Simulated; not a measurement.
K2S:

```
K S
1.0
     0.00000    3.70694    3.70694
     3.70694    0.00000    3.70694
     3.70694    3.70694    0.00000
K S
2 1
Direct
  0.25000 0.25000 0.25000
  0.75000 0.75000 0.75000
  0.00000 0.00000 0.00000
```

The cell is a database's computed one.

Base run:

```yaml
Program: an electronic-structure code
Functional: r2SCAN
Potentials_or_basis: all-electron LAPW, scalar-relativistic
Cutoff: 119 eV (chosen from the basis error)
Basis_error_allowed: 0.002 eV/atom
k_mesh: 6 × 6 × 6
Occupations: fermi-dirac, width 0.05 eV
Spin: no spin polarisation
```

Its results: band gap on the k mesh 2.75 eV, indirect (least direct gap 2.94 eV); pressure -0.1 GPa.

After a change of settings the same cell gave: band gap on the k mesh 2.27 eV, indirect (least direct gap 2.47 eV); pressure -0.6 GPa. Which change was it?
A. functional from r2SCAN to PBEsol
B. functional from r2SCAN to LDA
C. functional from r2SCAN to PBE

A.

r2SCAN gives the wider gap, since meta-GGAs in the generalised Kohn-Sham scheme recover part of the derivative discontinuity.

Wall times with 3 atoms in the input: LDA band structure, 4.1 s; PBE band structure, 4.7 s; PBEsol band structure, 5 s; r2SCAN band structure, 6.8 s. They ran on 2 threads of Intel Xeon Platinum 8375C (Ice Lake). Each time covers all that its run computed. The hosts were shared with other jobs. The program was a development build.
